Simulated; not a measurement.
A (010) slab of MoP4 (C2/c (No. 15)), 12 planes, outer planes Mo (top) and Mo (bottom), with 20 atoms (Mo4P16) in a surface cell of A = 29.285 Å², as cut from the bulk:

```
CELL_PARAMETERS angstrom
5.34181 0.00000 0.00000
2.07032 5.48217 0.00000
0.00000 0.00000 24.89164
ATOMIC_POSITIONS crystal
Mo 0.50000 0.25000 0.30131
P 0.22136 0.68273 0.31730
P 0.77864 0.81727 0.31730
P 0.22270 0.18941 0.37475
P 0.77730 0.31059 0.37475
P 0.27730 0.81059 0.40002
P 0.72270 0.68941 0.40002
P 0.27864 0.31727 0.45746
P 0.72136 0.18273 0.45746
Mo 0.00000 0.75000 0.47346
Mo 0.00000 0.25000 0.52654
P 0.72136 0.68273 0.54254
P 0.27864 0.81727 0.54254
P 0.72270 0.18941 0.59998
P 0.27730 0.31059 0.59998
P 0.77730 0.81059 0.62525
P 0.22270 0.68941 0.62525
P 0.77864 0.31727 0.68270
P 0.22136 0.18273 0.68270
Mo 0.50000 0.75000 0.69869
```

Level of theory: DFT PBE, scalar-relativistic, plane waves, PAW. Cutoff 420 eV; k points 7×7×1 on the computed 20-atom cell (Γ-centred); Gaussian smearing, width 0.10 eV; no spin polarisation.

Against the same 20 atoms in the bulk, the slab as cut lies 7.894 eV higher and the relaxed slab 7.100 eV higher.

(1) Work out the surface energy before and after relaxation.

(2) What is the ideal work of this cut, per area?

Answers

(1) The slab has two faces, so γ = (E_slab − N·E_bulk)/(2A), the mean of both. As cut: 7.894/(2 × 29.285) = 0.1348 eV/Å², and 1 eV/Å² = 16.02 J/m², so γ = 2.16 J/m². Relaxed: 7.100/(2 × 29.285) = 0.1212 eV/Å² = 1.94 J/m². Relaxation recovers 10 % of the cost of cutting.

(2) Griffith's ideal work is 2γ: 4.32 J/m² if the new faces stay rigid, 3.88 J/m² if they relax. Other cuts parallel to this plane can cost less. One thickness was run, 12 planes, so γ can still shift with it.

Wall times, where recorded: PBE single point (2 runs, 10 to 20 atoms), 30 s to 2.4 min each; PBE cell relaxation (10 atoms), 2.2 min; PBE relaxation (20 atoms), 10 min. They ran on 2 threads of Arm Neoverse V2. Launch command: `dft run input.yaml --threads 2 --pin off --max-ram 5120MiB --backend cpu --events-out ev --progress --plain --runs-dir out`. Each time covers all that its run computed. The hosts were shared, so the times are rough. The program was a development build.
